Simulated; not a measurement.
**NMR crystallography of ScB₁₂: given against relaxed positions**

Start: a COD entry, atoms as given.

Space group Fm-3m (No. 225); a = 7.4020 Å.

```
site  Wyckoff  site symmetry       x       y       z
  Sc       4a           m-3m  0.0000  0.0000  0.0000
   B      48i           m.m2  0.5000  0.6685  0.6685
```

One atom of each set is listed; the run and its k-mesh use a cell of 13 atoms with edges of 5.23, 5.23, 5.23 Å.

All values are calculated (DFT, PBE, plane waves and PAW, scalar-relativistic, 420 eV cutoff, Γ-centred 8×8×8 k-points, Fermi–Dirac smearing 0.05 eV), not measured.

The largest force at the start is 0.36 eV/Å. Relaxing the ions at fixed cell moves them by 0.008 Å at most (atom 2, B) and 0.008 Å rms. End positions:

Sc (0.0000, 0.0000, 0.0000)
B (0.5000, 0.6693, 0.6693)

| site | moved (Å) | first shell before | first shell after | V_zz before (10²¹ V/m²) | η before |
| --- | --- | --- | --- | --- | --- |
| B | 0.008 | 5 B at 1.71–1.76 Å | 5 B at 1.69–1.77 Å | 1.25 | 0.81 |

**Question.** What are V_zz and η after the relaxation?

**Answer.** 

```json
{"site": "B", "V_zz after": "1.27", "η after": "0.88", "change of V_zz": "+0.02"}
```

No V_zz moves by more than 0.02. Sites without a gradient aren't listed.

With no gap above 0.1 eV, as in a metal, the gradients converge slowly in k; expect changes of a tenth or more on a denser mesh.

Of two timed runs behind this (inputs of 13 atoms), the shorter needed 9.4 s of wall time and the longer 22 s, on one thread of Arm Neoverse V1. Launch command: `dft run input.yaml --threads 1 --pin off --max-ram 2560MiB --backend cpu --events-out ev --progress --plain --runs-dir out`. The hosts were shared, so the times are rough. The program was a development build.
